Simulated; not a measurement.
A run of the program is set up as follows.

File input.yaml:

```yaml
crystal:
  lattice:
    - [3.44770319, 0.0, 0.0]
    - [0.0, 2.22836484, 2.95699915]
    - [0.0, -2.22836484, 2.95699915]
  atoms:
    - { symbol: Lu, position: [0.0, 0.99823287, 0.99823287] }
    - { symbol: Ni, position: [0.5, 0.38890523, 0.38890523], spin: 1.0 }
    - { symbol: C, position: [0.5, 0.54479085, 0.85307206] }
    - { symbol: C, position: [0.5, 0.85307206, 0.54479085] }
hamiltonian:
  xc: pbe
  pseudopotentials: { kind: paw }
magnetization:
  spin_polarized: true
kpoints:
  mp_grid: { grid: [8, 8, 8] }
scf:
  occupations: { method: gaussian, width: 0.023 }
output:
  forces: true
  stress: true
  eigenvalues: true
```

Potentials or basis: built-in PAW.

Command:

```bash
$ dft run input.yaml --threads 2 --pin off --max-ram 5632MiB --backend cpu --events-out ev --progress --plain --runs-dir out
```

(1) Predict the largest force.

(2) What does it give for the absolute moment?

(3) Estimate the net moment.

Results:

(1) 0.076 eV/Å.

(2) 0.00 μB per cell.

(3) 0.00 μB per cell.

Caveat: spin-orbit coupling is left out, which moves the levels of the heavy elements; the starting moments weren't kept.

The PBE single point behind this (4 atoms in its input) needed 22 s (wall time) on 2 threads of Intel Xeon Platinum 8375C (Ice Lake), with a peak memory of 0.63 GiB. The host was shared, so the time is rough. The program was a development build.
